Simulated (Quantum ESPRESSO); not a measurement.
# NbRh under changes of volume

One of the cells (15.383 Å³/atom); the others are scaled copies at fixed shape and fractional positions:

```xyz
2
Lattice="2.8420 0.0000 0.0000 0.0000 2.8420 0.0000 0.0000 0.0000 3.8090" Properties=species:S:1:pos:R:3 pbc="T T T"
Rh    1.4210    1.4210    1.9045
Nb    0.0000    0.0000    0.0000
```

```yaml
Program: Quantum ESPRESSO 7.5
Functional: LDA
Potentials_or_basis: GBRV 1.5 LDA
Cutoff: 612 eV
Density_cutoff: 4898 eV
k_mesh: 9 × 9 × 7
Occupations: fermi-dirac, width 0.05 eV
Spin: no spin polarisation
```

```tsv
volume (Å³/atom)	energy over the lowest point (meV/atom)	pressure (GPa)
14.460	17.78	10.5
14.767	?	?
15.075	0.00	-1.2
15.383	6.65	-6.1
15.690	22.28	-10.4
15.998	45.84	-14.4
16.306	76.58	-17.9
```

Question: What does the run at 14.767 Å³/atom give?

Answer: Energy over the lowest point 3.31 meV/atom; pressure 4.3 GPa.

Worked out: A Birch-Murnaghan fit of order 3 (a polynomial in V^(-2/3)) to the other rows has its minimum at 15.02 Å³/atom with B0 = V·E''(V) = 259 GPa and B' = 4.5 at fixed shape and positions, which overstates the stiffness. It gives 3.31 meV/atom at 14.767 Å³/atom, against the run's 3.31, and -dE/dV = 4.5 GPa, against 4.3.

Energies are extrapolated to zero smearing.

Timing: 7 timed runs behind this (LDA single point; inputs of 2 atoms) took 11 to 17 s of wall time each (median 12 s), on 2 MPI ranks of Intel Xeon Platinum 8375C (Ice Lake). Launch command: `OMP_NUM_THREADS=1 mpirun -n 2 pw.x -nk 2 -in pw.in > pw.out`. The hosts were shared with other jobs.
